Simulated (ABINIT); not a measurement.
Crystal: AlP.

```
P Al
1.0
     3.86348    0.00000    0.00000
    -1.93174    3.34587    0.00000
     0.00000    0.00000    6.34144
P Al
2 2
Direct
  0.66667 0.33333 0.87493
  0.33333 0.66667 0.37493
  0.66667 0.33333 0.50007
  0.33333 0.66667 0.00007
```

Measurements of this composition are mostly on another form, of space group No. 216.

Base run:

| Quantity | Value |
| --- | --- |
| Program | ABINIT 10.8.3 (patched build) |
| Functional | PBEsol |
| Potentials or basis | JTH PAW PBE v2.0 |
| Cutoff | 544 eV |
| k mesh | 8 × 8 × 4 |
| Occupations | fermi-dirac, width 0.05 eV |
| Spin | no spin polarisation |

Its results: band gap on the k mesh 1.82 eV, indirect (least direct gap 2.32 eV); pressure 0.1 GPa.

Q: After a change of settings the same cell gave: band gap on the k mesh 2.31 eV, indirect (least direct gap 2.91 eV); pressure 0.0 GPa. Which change was it?
A. functional from PBEsol to PBE
B. functional from PBEsol to LDA; potentials or basis from JTH PAW PBE v2.0 to JTH PAW LDA v2.0
C. functional from PBEsol to r2SCAN; cutoff from 544 eV to 653 eV; fine-grid cutoff from 1088.46 eV to 1251.72 eV

A: C.

Caveats: the PAW data sets were made with another functional, which shifts forces and pressure a little.

Wall-clock times with 4 atoms in the input: PBE single point, 32 s; LDA band structure, 62 s; PBEsol band structure, 79 s; r2SCAN band structure, 5.2 min. They ran on one thread of Intel Xeon Platinum 8259CL (Skylake/Cascade Lake). Launch command: `abinit run.abi > log 2>&1`. The times give a sense of scale, and aren't a controlled comparison. The hosts were shared with other jobs.
